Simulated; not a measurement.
# SrIr2 (Fd-3m): equation of state

One table from this session's results is given with a row withheld; the runs are named, their logs left out.

The COD entry's cell or inner coordinates are ideal or old and differ from later refinements, so a difference from it is no clean test against experiment.

Method: DFT PBE, scalar-relativistic, plane waves, PAW.

## The starting structure

The structure is cubic, space group Fd-3m (No. 227). The conventional cell has a = 7.746 Å, b = 7.746 Å, c = 7.746 Å, α = 90.00°, β = 90.00°, γ = 90.00°. Sr (site symmetry -43m) has 12 Ir at 3.21 Å and 4 Sr at 3.35 Å as nearest neighbours. Ir (site symmetry -3m) has 6 Ir at 2.74 Å as nearest neighbours.

Structure file:

```cif
data_structure
_symmetry_space_group_name_H-M 'P 1'
_symmetry_Int_Tables_number 1
_cell_length_a 5.4774
_cell_length_b 5.4774
_cell_length_c 5.4774
_cell_angle_alpha 60.000
_cell_angle_beta 60.000
_cell_angle_gamma 60.000
_cell_volume 116.20
loop_
_atom_site_label
_atom_site_type_symbol
_atom_site_fract_x
_atom_site_fract_y
_atom_site_fract_z
_atom_site_occupancy
Sr1 Sr 0.00000 0.00000 0.00000 1
Sr2 Sr 0.25000 0.25000 0.25000 1
Ir1 Ir 0.62500 0.62500 0.62500 1
Ir2 Ir 0.12500 0.62500 0.62500 1
Ir3 Ir 0.62500 0.62500 0.12500 1
Ir4 Ir 0.62500 0.12500 0.62500 1
```

This cell comes from an earlier session at PBE: 19.367 Å³/atom at -0.05 GPa, on a 10×10×10 mesh.

Volume factors to run: 0.980, 1.020, 0.960, 1.040.

The first run:

input.yaml reads:

```yaml
crystal:
  lattice:
    - [0.0, 3.8471384008, 3.8471384008]
    - [3.8471384008, 0.0, 3.8471384008]
    - [3.8471384008, 3.8471384008, 0.0]
  atoms:
    - { symbol: Sr, position: [0.0, 0.0, 0.0] }
    - { symbol: Sr, position: [0.25, 0.25, 0.25] }
    - { symbol: Ir, position: [0.625, 0.625, 0.625] }
    - { symbol: Ir, position: [0.125, 0.625, 0.625] }
    - { symbol: Ir, position: [0.625, 0.625, 0.125] }
    - { symbol: Ir, position: [0.625, 0.125, 0.625] }
basis:
  ecutwfc: 420
  ecutrho_ratio: 4
kpoints:
  mp_grid: { grid: [10, 10, 10] }
hamiltonian:
  xc: pbe
scf:
  occupations: { method: gaussian, width: 0.05 }
output:
  forces: true
  stress: true
  eigenvalues: true
```

Launch:

```bash
$ dft run input.yaml --threads 2 --pin off --max-ram 5120MiB --backend cpu --events-out ev --progress --plain --runs-dir out
```

Steps of the session up to this table: Scaling the volume by 0.980; Volume × 1.020; At 0.960 of the relaxed volume; Volume × 1.040.

One table of the session follows, with a row left open; its other results are not shown here.

It belongs to the step «Energy and pressure against volume». 

| volume (Å³/atom) | energy (meV/atom) | pressure (GPa) |
| --- | --- | --- |
| 18.592 | 15.17 | 6.60 |
| 18.980 | ? | ? |
| 19.367 | 0.00 | -0.05 |
| 19.755 | 3.59 | -2.84 |
| 20.142 | 13.55 | -5.33 |

Q: Estimate the row for volume (Å³/atom) = 18.980 from the others.

Worked estimate for «energy (meV/atom)». A straight line through the neighbours (18.592, 15.17) and (19.367, 0.00) gives 15.17 + (0.00 − 15.17) × (18.980 − 18.592) / (19.367 − 18.592) = 7.58; a parabola fitted to 3 rows on both sides gives 3.85.

**Answer.** energy (meV/atom): 3.57; pressure (GPa): 3.08. In «energy (meV/atom)» the line misses by +4.01 and the parabola by +0.28.

Cost: 5 of the runs behind this (PBE single point; inputs of 6 atoms) took 2.2 to 26 s of wall time each (median 2.6 s), on 2 threads of AMD EPYC 9R45 (Zen 5). The hosts were shared, so the times are rough. The program was a development build.
